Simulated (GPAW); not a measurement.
MgS (Niningerite):

```
S Mg
1.0
     0.00000    2.60165    2.60165
     2.60165    0.00000    2.60165
     2.60165    2.60165    0.00000
S Mg
1 1
Direct
  0.50000 0.50000 0.50000
  0.00000 0.00000 0.00000
```

| Property | Result |
| --- | --- |
| Program | GPAW 26.7.0 |
| Task | relaxation of cell and atoms |
| Functional | PBEsol |
| Dispersion | D3(BJ) |
| Potentials or basis | PAW data sets generated in the run's folder for this functional |
| Cutoff | 800 eV |
| Basis | pw |
| k mesh | 9 × 9 × 9 |
| Occupations | fermi-dirac, width 0.05 eV |
| Spin | no spin polarisation |

At the start: pressure -3.7 GPa; volume 17.61 Å³/atom.

Question: How do energy, volume and symmetry change on relaxing?

Answer: Over 3 steps the energy falls by 9.8 meV/atom and the volume is 16.74 Å³/atom (-4.9 %); space group Fm-3m (No. 225, to 0.05 Å).

Step by step:
```tsv
step	energy change (eV)	largest force (eV/Å)	pressure (GPa)	volume (Å³)
1	0.0000	0.0000	-3.70	35.22
2	-0.0064	0.0000	-3.09	34.91
3	-0.0196	0.0000	0.18	33.49
```

Final structure:
```yaml
crystal:
  lattice:
    - [0.00000, 2.55831, 2.55831]
    - [2.55831, 0.00000, 2.55831]
    - [2.55831, 2.55831, 0.00000]
  atoms:
    - { symbol: S, position: [0.50000, 0.50000, 0.50000] }
    - { symbol: Mg, position: [0.00000, 0.00000, 0.00000] }
```

Caveat: the real-space grid changes only in steps as the cell moves.

Timing: the PBEsol+D3(BJ) cell relaxation behind this (2 atoms in its input) took 62 s of wall time on one thread of Intel Xeon Platinum 8488C (Sapphire Rapids). The host was shared, so the time is rough.
